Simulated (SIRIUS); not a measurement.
# CuI (Marshite) (F-43m) in SIRIUS: further runs, part 5 of 5

SIRIUS 7.12.0.

## 10. Band structure, PBEsol, non-collinear spin, ferromagnetic start, spin-orbit coupling (atoms moved at random)

sirius.json reads:

```json
{
  "control": {
    "processing_unit": "cpu",
    "std_evp_solver_name": "lapack",
    "gen_evp_solver_name": "lapack",
    "verbosity": 2,
    "print_forces": true,
    "ortho_rf": true,
    "use_second_variation": true,
    "rmt_max": 3.0,
    "num_bands_to_print": 24,
    "save_wf": true
  },
  "parameters": {
    "electronic_structure_method": "full_potential_lapwlo",
    "xc_functionals": ["XC_GGA_X_PBE_SOL", "XC_GGA_C_PBE_SOL"],
    "core_relativity": "dirac",
    "valence_relativity": "zora",
    "num_fv_states": 39,
    "smearing": "gaussian",
    "smearing_width": 0.0036749322,
    "pw_cutoff": 20,
    "gk_cutoff": 3.81,
    "lmax_apw": 11,
    "lmax_rho": 8,
    "lmax_pot": 8,
    "num_mag_dims": 3,
    "auto_rmt": 0,
    "ngridk": [4, 4, 4],
    "shiftk": [0, 0, 0],
    "num_dft_iter": 80,
    "energy_tol": 1e-07,
    "density_tol": 1e-05,
    "use_symmetry": true,
    "so_correction": true
  },
  "settings": {"tol_ne": 1e-10},
  "iterative_solver": {"type": "exact"},
  "mixer": {"type": "anderson", "beta": 0.4, "max_history": 8},
  "unit_cell": {
    "lattice_vectors": [[0.0, 5.7287047468, 5.7287047468], [5.7287047468, 0.0, 5.7287047468], [5.7287047468, 5.7287047468, 0.0]],
    "atom_types": ["Cu", "I"],
    "atom_files": {"Cu": "Cu.json", "I": "I.json"},
    "atoms": {
      "Cu": [[0.762006, 0.761278, 0.737676, 0.424, 0.424, 0.0]],
      "I": [[-0.004682, 0.006871, 0.003675, 0.0, 0.0, 0.0]]
    }
  }
}
```

Cu.json reads:

```json
{
  "name": "copper",
  "symbol": "Cu",
  "number": 29,
  "mass": 63.546,
  "rmin": 1e-06,
  "rmt": 2.31,
  "nrmt": 800,
  "rinf": 15.61,
  "core": "1s2s2p",
  "valence": [
    {"basis": [{"enu": -0.04, "dme": 0, "n": 0, "auto": 0}, {"enu": -0.04, "dme": 1, "n": 0, "auto": 0}]},
    {"l": 0, "n": 1, "basis": [{"enu": 0.06, "dme": 0, "n": 0, "auto": 0}]},
    {"l": 1, "n": 2, "basis": [{"enu": 0.06, "dme": 0, "n": 0, "auto": 0}]},
    {"l": 2, "n": 3, "basis": [{"enu": 0.06, "dme": 0, "n": 0, "auto": 0}]},
    {"l": 3, "n": 4, "basis": [{"enu": 0.06, "dme": 0, "n": 0, "auto": 0}]}
  ],
  "lo": [
    {"l": 0, "basis": [{"enu": 0.06, "dme": 0, "n": 0, "auto": 0}, {"enu": 0.06, "dme": 1, "n": 0, "auto": 0}]},
    {
      "l": 0,
      "basis": [{"enu": -3.9459, "dme": 0, "n": 3, "auto": 1}, {"enu": -3.9459, "dme": 1, "n": 3, "auto": 1}]
    },
    {
      "l": 0,
      "basis": [{"enu": -3.9459, "dme": 1, "n": 3, "auto": 1}, {"enu": 0.06, "dme": 0, "n": 0, "auto": 0}]
    },
    {"l": 1, "basis": [{"enu": 0.06, "dme": 0, "n": 0, "auto": 0}, {"enu": 0.06, "dme": 1, "n": 0, "auto": 0}]},
    {
      "l": 1,
      "basis": [{"enu": -2.4053, "dme": 0, "n": 3, "auto": 1}, {"enu": -2.4053, "dme": 1, "n": 3, "auto": 1}]
    },
    {
      "l": 1,
      "basis": [{"enu": -2.4053, "dme": 1, "n": 3, "auto": 1}, {"enu": 0.06, "dme": 0, "n": 0, "auto": 0}]
    },
    {"l": 2, "basis": [{"enu": 0.06, "dme": 0, "n": 0, "auto": 0}, {"enu": 0.06, "dme": 1, "n": 0, "auto": 0}]},
    {"l": 3, "basis": [{"enu": 0.06, "dme": 0, "n": 0, "auto": 0}, {"enu": 0.06, "dme": 1, "n": 0, "auto": 0}]}
  ],
  "free_atom": [... radial grid and density of the free atom, the start of the SCF ...]
}
```

I.json reads:

```json
{
  "name": "iodine",
  "symbol": "I",
  "number": 53,
  "mass": 126.90447,
  "rmin": 1e-06,
  "rmt": 2.46,
  "nrmt": 800,
  "rinf": 13.27,
  "core": "1s2s2p3s3p3d",
  "valence": [
    {"basis": [{"enu": -0.04, "dme": 0, "n": 0, "auto": 0}, {"enu": -0.04, "dme": 1, "n": 0, "auto": 0}]},
    {"l": 0, "n": 1, "basis": [{"enu": -0.0805, "dme": 0, "n": 0, "auto": 0}]},
    {"l": 1, "n": 2, "basis": [{"enu": 0.06, "dme": 0, "n": 0, "auto": 0}]},
    {"l": 2, "n": 3, "basis": [{"enu": 0.06, "dme": 0, "n": 0, "auto": 0}]},
    {"l": 3, "n": 4, "basis": [{"enu": 0.06, "dme": 0, "n": 0, "auto": 0}]}
  ],
  "lo": [
    {
      "l": 0,
      "basis": [{"enu": -0.0805, "dme": 0, "n": 0, "auto": 0}, {"enu": -0.0805, "dme": 1, "n": 0, "auto": 0}]
    },
    {
      "l": 0,
      "basis": [{"enu": -6.2748, "dme": 0, "n": 4, "auto": 1}, {"enu": -6.2748, "dme": 1, "n": 4, "auto": 1}]
    },
    {"l": 1, "basis": [{"enu": 0.06, "dme": 0, "n": 0, "auto": 0}, {"enu": 0.06, "dme": 1, "n": 0, "auto": 0}]},
    {
      "l": 1,
      "basis": [{"enu": -4.3467, "dme": 0, "n": 4, "auto": 1}, {"enu": -4.3467, "dme": 1, "n": 4, "auto": 1}]
    },
    {
      "l": 1,
      "basis": [{"enu": -4.3467, "dme": 1, "n": 4, "auto": 1}, {"enu": 0.06, "dme": 0, "n": 0, "auto": 0}]
    },
    {"l": 2, "basis": [{"enu": 0.06, "dme": 0, "n": 0, "auto": 0}, {"enu": 0.06, "dme": 1, "n": 0, "auto": 0}]},
    {
      "l": 2,
      "basis": [{"enu": -1.5262, "dme": 0, "n": 4, "auto": 1}, {"enu": -1.5262, "dme": 1, "n": 4, "auto": 1}]
    },
    {
      "l": 2,
      "basis": [{"enu": -1.5262, "dme": 1, "n": 4, "auto": 1}, {"enu": 0.06, "dme": 0, "n": 0, "auto": 0}]
    },
    {"l": 3, "basis": [{"enu": 0.06, "dme": 0, "n": 0, "auto": 0}, {"enu": 0.06, "dme": 1, "n": 0, "auto": 0}]}
  ],
  "free_atom": [... radial grid and density of the free atom, the start of the SCF ...]
}
```

sirius_start.json reads:

```json
{
  "control": {
    "processing_unit": "cpu",
    "std_evp_solver_name": "lapack",
    "gen_evp_solver_name": "lapack",
    "verbosity": 1,
    "print_forces": false,
    "ortho_rf": true,
    "use_second_variation": true,
    "rmt_max": 3.0,
    "num_bands_to_print": 24,
    "save_wf": false
  },
  "parameters": {
    "electronic_structure_method": "full_potential_lapwlo",
    "xc_functionals": ["XC_LDA_X", "XC_LDA_C_PW"],
    "core_relativity": "dirac",
    "valence_relativity": "zora",
    "num_fv_states": 39,
    "smearing": "fermi_dirac",
    "smearing_width": 0.0055123983,
    "pw_cutoff": 20,
    "gk_cutoff": 3.05,
    "lmax_apw": 11,
    "lmax_rho": 8,
    "lmax_pot": 8,
    "num_mag_dims": 3,
    "auto_rmt": 0,
    "ngridk": [2, 2, 2],
    "shiftk": [0, 0, 0],
    "num_dft_iter": 30,
    "energy_tol": 0.01,
    "density_tol": 0.05,
    "use_symmetry": true,
    "so_correction": true
  },
  "settings": {"tol_ne": 1e-10},
  "iterative_solver": {"type": "exact"},
  "mixer": {"type": "anderson", "beta": 0.4, "max_history": 8},
  "unit_cell": {
    "lattice_vectors": [[0.0, 5.7287047468, 5.7287047468], [5.7287047468, 0.0, 5.7287047468], [5.7287047468, 5.7287047468, 0.0]],
    "atom_types": ["Cu", "I"],
    "atom_files": {"Cu": "Cu.json", "I": "I.json"},
    "atoms": {
      "Cu": [[0.762006, 0.761278, 0.737676, 0.424, 0.424, 0.0]],
      "I": [[-0.004682, 0.006871, 0.003675, 0.0, 0.0, 0.0]]
    }
  }
}
```

sirius_bands.json reads:

```json
{
  "control": {
    "processing_unit": "cpu",
    "std_evp_solver_name": "lapack",
    "gen_evp_solver_name": "lapack",
    "verbosity": 2,
    "print_forces": true,
    "ortho_rf": true,
    "use_second_variation": true,
    "rmt_max": 3.0,
    "num_bands_to_print": 24,
    "save_wf": true
  },
  "parameters": {
    "electronic_structure_method": "full_potential_lapwlo",
    "xc_functionals": ["XC_GGA_X_PBE_SOL", "XC_GGA_C_PBE_SOL"],
    "core_relativity": "dirac",
    "valence_relativity": "zora",
    "num_fv_states": 39,
    "smearing": "gaussian",
    "smearing_width": 0.0036749322,
    "pw_cutoff": 20,
    "gk_cutoff": 3.81,
    "lmax_apw": 11,
    "lmax_rho": 8,
    "lmax_pot": 8,
    "num_mag_dims": 3,
    "auto_rmt": 0,
    "ngridk": [4, 4, 4],
    "shiftk": [0, 0, 0],
    "num_dft_iter": 80,
    "energy_tol": 1e-07,
    "density_tol": 1e-05,
    "use_symmetry": true,
    "so_correction": true
  },
  "settings": {"tol_ne": 1e-10},
  "iterative_solver": {"type": "exact"},
  "mixer": {"type": "anderson", "beta": 0.4, "max_history": 8},
  "unit_cell": {
    "lattice_vectors": [[0.0, 5.7287047468, 5.7287047468], [5.7287047468, 0.0, 5.7287047468], [5.7287047468, 5.7287047468, 0.0]],
    "atom_types": ["Cu", "I"],
    "atom_files": {"Cu": "Cu.json", "I": "I.json"},
    "atoms": {
      "Cu": [[0.762006, 0.761278, 0.737676, 0.424, 0.424, 0.0]],
      "I": [[-0.004682, 0.006871, 0.003675, 0.0, 0.0, 0.0]]
    }
  },
  "kpoints_rel": {
    "G": [0.0, 0.0, 0.0],
    "K": [0.375, 0.375, 0.75],
    "L": [0.5, 0.5, 0.5],
    "U": [0.625, 0.25, 0.625],
    "W": [0.5, 0.25, 0.75],
    "X": [0.5, 0.0, 0.5]
  },
  "kpoints_path": ["G", "X", "W", "K", "G", "L", "U", "W", "L", "K"]
}
```

Potentials or basis: all-electron FP-LAPW (ZORA valence), apw+lo lean.

The run is started by

```console
$ OMP_NUM_THREADS=1 sirius.scf --input=sirius_start.json --output=start.json
$ OMP_NUM_THREADS=1 sirius.scf --input=sirius.json --output=output.json --task=1
$ OMP_NUM_THREADS=1 sirius.scf --input=sirius_bands.json --output=bands_out.json --task=2
```

The program printed:

```text
[info] SIRIUS version : 7.12.0
[info] number of MPI ranks           : 1
[info] MPI grid                      : 1 1
[info] maximum number of OMP threads : 1
[fft] FFT context for density and potential
[fft] =====================================
[fft]   plane wave cutoff                     : 20
[fft]   grid size                             : 54 54 54   total : 157464
[fft]   grid limits                           : -26 27   -26 27   -26 27
[fft]   number of G-vectors within the cutoff : 50701
[fft]   number of G-shells                    : 1324
[fft] FFT context for coarse grid
[fft] =====================================
[fft]   plane wave cutoff                     : 7.62
[fft]   grid size                             : 24 24 24   total : 13824
[fft]   grid limits                           : -11 12   -11 12   -11 12
[fft]   number of G-vectors within the cutoff : 2741
[fft]   number of G-shells                    : 100
[... 465 lines left out ...]
[find] Energy
[find] --------------------------------------------------------------------------------
[find] valence_eval_sum               :     -76.46280455
[find] core_eval_sum                  :   -5211.07560751
[find] kinetic energy                 :    9219.88634962
[find] enuc                           :  -10651.92971318
[find] <rho|V^{XC}>                   :    -321.81255619
[find] <rho|E^{XC}>                   :    -244.92046889
[find] <mag|B^{XC}>                   :      -0.00001089
[find] <rho|V^{H}>                    :  -14185.61219460
[find] smearing (-TS)                 :      -0.00000000
[find] SCF correction                 :      -0.00004490
[find] Total energy                   :   -8769.76997465 (Ha),  -17539.53994929 (Ry)
[find] Free energy (E-TS)             :   -8769.76997465 (Ha),  -17539.53994930 (Ry)
[find] band gap (eV)                  :       0.66339334
[find] Efermi                         :       0.16603901
[ground_state]
[ground_state] ==== total Forces in Ha/bohr =====
[ground_state] atom:    0, force:       0.0016043      0.0004183     -0.0028968
[ground_state] atom:    1, force:      -0.0015918     -0.0004187      0.0028717
[ground_state] ==== contribution from density =====
[ground_state] atom:    0, force:       0.0277952      0.0022586     -0.0510172
[ground_state] atom:    1, force:       0.0067325     -0.0024230     -0.0125414
[ground_state] ==== contribution from Hartree potential =====
[ground_state] atom:    0, force:      -0.0184156     -0.0006408      0.0339553
[ground_state] atom:    1, force:      -0.0143672      0.0012593      0.0264467
[ground_state] ==== contribution from IBS =====
[ground_state] atom:    0, force:      -0.0077752     -0.0011995      0.0141651
[ground_state] atom:    1, force:       0.0060429      0.0007451     -0.0110337
```

Wall time 3.1 min (1 thread of Arm Neoverse V1, shared host); peak memory 1.2 GiB.

The run converged, but some of its settings lie outside the range that counts as converged, so its numbers aren't taken as properties of the crystal.

Results:

```yaml
Largest_force: 0.172 eV/Å
Band_gap_on_the_k_mesh: 0.66 eV, direct
Band_gap_along_the_path: 0.66 eV, direct
Net_moment: 0.00 μB per cell
All_electrons_inside_the_program's_atomic_spheres: I 50.53; Cu 27.98 (radii Cu 2.31, I 2.46 bohr)
```

Caveat: the k mesh is coarse (spacing up to 0.45 Å⁻¹), so the values aren't converged; spin-orbit coupling enters by second variation, whose total energy isn't converged in the number of states and isn't listed, and the forces lack its term; few first-variational states were used for spin-orbit coupling, so levels can be off by a tenth of an eV or more; the basis is light, so values aren't converged.
